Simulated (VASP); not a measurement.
Crystal: ZrO2.

```xyz
12
Lattice="5.2600 0.0000 0.0000 0.0000 5.0680 0.0000 0.0000 0.0000 5.0770" Properties=species:S:1:pos:R:3 pbc="T T T"
Zr    2.7878    3.7148    1.2692
Zr    2.4722    1.3532    3.8077
Zr    0.1578    1.3532    1.2692
Zr    5.1022    3.7148    3.8077
O     3.8345    2.3465    2.5385
O     1.4255    2.7215    0.0000
O     1.2045    2.7215    2.5385
O     4.0555    2.3465    0.0000
O     4.5289    4.7234    2.0003
O     0.7311    0.3446    4.5388
O     1.8989    0.3446    2.0003
O     3.3611    4.7234    4.5388
```

Measurements of this composition are mostly on another form, of space group No. 14.

Program: VASP 6.6.1. Alike in all runs: potentials or basis VASP PAW PBE potentials, release 64 (Zr_sv, O); no spin polarisation; cell as given; k mesh 4 × 4 × 4; cutoff (eV) 520; smearing fermi-dirac 0.05 eV.

Problem. Order these runs on this cell by their band gap on the k mesh, lowest first.
A. level PBE+U; U Zr d U = 6 eV
B. level revPBE
C. level PBE+U; U Zr d U = 8 eV
D. level PBE+U; U Zr d U = 5 eV
E. level PBE+U; U Zr d U = 2 eV

Solution. B (3.90 eV), E (4.22 eV), D (4.70 eV), A (4.86 eV), C (5.18 eV).

A k mesh can miss the band edges.

Not every run made on this cell is shown here.

Wall time of the runs with 12 atoms in the input: PBE+U single point (4 runs), 2.2 to 3.3 min each on one MPI rank of Intel Xeon 6975P-C (Granite Rapids); revPBE band structure, 18 min on one MPI rank of Intel Xeon Platinum 8488C (Sapphire Rapids). Launch command: `mpirun -np 1 vasp_std > vasp.out`. This isn't a like-for-like benchmark. The hosts were shared, so the times are rough.
